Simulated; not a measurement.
# Notes on AlTlF$_{4}$

```yaml
crystal:
  lattice:
    - [3.64714, 0.00000, 0.00000]
    - [0.00000, 3.64714, 0.00000]
    - [0.00000, 0.00000, 6.43553]
  atoms:
    - { symbol: Tl, position: [0.00000, 0.00000, 0.00000] }
    - { symbol: Al, position: [0.50000, 0.50000, 0.50000] }
    - { symbol: F, position: [0.50000, 0.00000, 0.50000] }
    - { symbol: F, position: [0.00000, 0.50000, 0.50000] }
    - { symbol: F, position: [0.50000, 0.50000, 0.21500] }
    - { symbol: F, position: [0.50000, 0.50000, 0.78500] }
```

Single point with r2SCAN, no spin polarisation. Cutoff 500 eV, PAW datasets, 7×7×4 Γ-centred k mesh, fermi-dirac filling (width 0.0444 eV).

Problem. How is the charge shared?

Solution. Bader charges in e: Al +2.65, Tl +0.89, F -0.89. In the mean Al gives up most and F takes most.

Problem. Metal or insulator? Give the gap.

Solution. The gap is 4.69 eV, indirect (the least direct gap found is 4.78 eV). A semilocal functional usually gives too small a gap.

Problem. Where is the largest force?

Solution. The largest is on F5 (and as large on other atoms): 0.87 eV/Å, components (0.00, 0.00, 0.87). It makes 0° with the line to a nearest neighbour, Al2 at 1.83 Å, pointing towards it.

Problem. What is the character of the valence top and the conduction bottom?

Solution. Within 0.7 eV of the edges, the states project mainly on Tl s (53 %) and F p (44 %) below the gap and on Tl p (82 %) above it.

Problem. What does the stress say?

Solution. The pressure is -2.8 GPa (compression positive), so with the atoms held at these fractions the cell would first shrink; the forces are large, so a full relaxation may end otherwise. The principal stresses -5.8, -1.3, -1.3 GPa differ, so its shape would change too.

Problem. What is the formation energy?

Solution. -3.25 eV an atom against the elements' usual phases (free molecules for gases, crystals otherwise, with no correction for O₂ or N₂), so it is bound against them; other compounds may still compete. Relaxing would lower it.

Origin: a database entry at a rescaled volume. Caveats: no spin-orbit coupling, which can shift this gap by tenths of an eV.

The run behind this (6 atoms in its input) needed 83 s of wall time on one thread (processor not recorded). The program was a development build.
